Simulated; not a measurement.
Several inputs for Al2P3H3O9

Cell: a measured structure from the Crystallography Open Database (COD), ions relaxed with PBE at fixed cell.

Space group P6_3/m (No. 176); a = 7.8762, c = 7.1237 Å, γ = 120.00°.

| site | Wyckoff | site symmetry | x | y | z |
| --- | --- | --- | --- | --- | --- |
| Al | 4f | 3.. | 0.3333 | 0.6667 | 0.0549 |
| H | 6h | m.. | 0.0174 | 0.8436 | 0.2500 |
| P | 6h | m.. | 0.9498 | 0.6416 | 0.2500 |
| O17 | 6h | m.. | 0.1350 | 0.6172 | 0.2500 |
| O23 | 12i | 1 | 0.8324 | 0.5603 | 0.0700 |

One atom of each set is listed.

Reference run. Method: Kohn–Sham DFT, PBE, plane waves and PAW, scalar-relativistic, 420 eV cutoff, Γ-centred 3×3×3 k-points, Fermi–Dirac smearing 0.02 eV.

It gives V_zz (10²¹ V/m²) O23 9.94 (η 0.23), P -3.24 (η 0.45), H 1.74 (η 0.01), among others. Each of these runs changes the input as listed (caps on SCF iterations aside):

A. scf.eigensolver.kind: not typed → davidson; basis.precision: not typed → f64
B. total_charge: not typed → 4

(1) How does each run end, and how far do the gradients move?

Answers

(1) 

```tsv
run	O23 V_zz (η)	P V_zz (η)	H V_zz (η)	largest change of a gradient tensor, all atoms	note
A	9.94 (0.23)	-3.24 (0.45)	1.74 (0.01)	0.00	converged
B	7.20 (0.66)	-4.54 (0.34)	1.74 (0.02)	4.93	converged; cell charge +4 on a uniform background; no gap left
```

Run B moves them most, on O23 (V_zz from 9.94 to 7.20). Run B holds a charge that the system can't hold, so its numbers aren't properties of the crystal.

On the reference run: The entry's hydrogen positions were far off; the other atoms hardly move on relaxation.

Run times: 3 timed runs behind this (inputs of 34 atoms) needed 21 s to 1.9 min of wall time each, on one thread of Intel Xeon 6975P-C (Granite Rapids). Launch command: `dft run input.yaml --threads 1 --pin off --max-ram 2560MiB --backend cpu --events-out ev --progress --plain --runs-dir out`. The hosts were shared with other jobs. The program was a development build.
